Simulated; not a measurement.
**SCF settings study, Ti3O**

System: Ti3O, an experimental structure (space group P-31c); the cell holds 16 atoms. Source: COD entry 1529954; the sample's temperature and pressure aren't taken into account, and it need not be the stable phase.

```xyz
16
Lattice="5.1500 0.0000 0.0000 -2.5750 4.4600 0.0000 0.0000 0.0000 9.5600" Properties=species:S:1:pos:R:3 pbc="T T T"
O     2.5750    1.4867    2.3900
O     0.0000    2.9734    7.1700
O     0.0000    0.0000    2.3900
O     0.0000    0.0000    7.1700
Ti    1.7162    0.0004    1.1281
Ti    4.2915    1.4861    1.1281
Ti    1.7173    2.9735    1.1281
Ti    3.4327    2.9735    3.6519
Ti    3.4338    0.0004    3.6519
Ti    0.8585    1.4861    3.6519
Ti    0.8588    4.4596    8.4319
Ti   -1.7165    2.9739    8.4319
Ti    0.8577    1.4865    8.4319
Ti   -0.8577    1.4865    5.9081
Ti   -0.8588    4.4596    5.9081
Ti    1.7165    2.9739    5.9081
```

Site labels below count the atoms in this order, from 1.

Method: DFT, PBE, PAW, plane waves, scalar-relativistic in a development build ahead of 0.2.0.

```yaml
Plane-wave_cutoff: 420 eV
k-point_mesh: 4×4×2 (Γ-centred)
Occupations: Fermi–Dirac smearing, 0.03 eV
Valence_electrons: 168
Spin: collinear, starting moments Ti5 1.00, Ti6 1.00, Ti7 -1.00, Ti8 -1.00, Ti9 -1.00, Ti10 1.00, Ti11 1.00, Ti12 1.00, Ti13 -1.00, Ti14 -1.00, Ti15 -1.00, Ti16 1.00 μB
```

The starting density is a sum of atomic densities. β is the mixing step of the charge; the magnetisation has a step of its own, which the program sets unless it is named.

A semilocal functional without U tends to delocalise d and f electrons, and can give a metal where the real compound is an insulator. Only one magnetic start was run, with no search, so the state need not be the lowest.

Command:
```sh
dft run input.yaml --threads 2 --pin off --max-ram 5120MiB --backend cpu --events-out ev --progress --plain --runs-dir out
```

Machine: 2 threads of Arm Neoverse V1 (shared host).

Each row changes the named settings. The search for lower states is off throughout, and rows that name a mixer don't switch to direct minimisation unless they say so. “A, then B” is a new run with the settings A changed by B. Counts include iterations that the program adds to test a close or to solve more bands, and some failed runs stop two short of their limit.

| settings | iteration limit | outcome | wall time (s) | result against the default run |
| --- | --- | --- | --- | --- |
| default SCF settings | default | converged in 22 iterations | 81 | reference |
| density-residual threshold 1e-3 eV | default | converged in 22 iterations | 76 | the same free energy, the program's other tests kept it going past the loose threshold |
| direct minimisation with cold smearing | default | converged in 21 iterations | 340 | free energy shifted by +1.4 meV/atom, zero-width estimate shifted by +0.3 meV/atom, forces change by up to 0.027 eV/Å |
| MSR1 mixing, preconditioner none | 80 | converged in 41 iterations | 110 | the same free energy |
| linear mixing, β 0.5, no preconditioner | 80 | cut off at the time limit after 31 iterations | 700 | diverges |
| one k-point (Gamma), no switch to direct minimisation | 80 | converged in 28 iterations | 6.8 | free energy shifted by +235 meV/atom, forces change by up to 1.301 eV/Å, pressure 3.3 GPa against -1.2 |
| Fermi–Dirac width 0.001 eV, no switch to direct minimisation | 80 | converged in 34 iterations | 91 | free energy shifted by +1.4 meV/atom, zero-width estimate shifted by +0.3 meV/atom, forces change by up to 0.045 eV/Å |
| direct minimisation | 150 | converged in 18 iterations | 400 | the same free energy |
| 2 bands beyond the filled ones | 80 | converged in 23 iterations | 61 | the same free energy |
| Anderson, β 0.8, history 12, no preconditioner | 80 | converged in 25 iterations | 87 | the same free energy |
| cutoff 30 eV | 80 | input refused | 0.05 | inconsistent input (basis.ecutwfc, kpoints): the smallest per-k basis holds n_pw = 78 plane waves (k-point 9, counted from 0 among those solved) but the deck needs at least 85 band(s) per channel, [...] |

With the default settings (MSR1 mixing, preconditioner Kerker) the run converges, non-magnetic, no gap on the k-mesh. At the default threshold and band count the same state takes 18 iterations at best (“direct minimisation”) and 41 at worst (“MSR1 mixing, preconditioner none”). 2 of 11 runs gave no result.
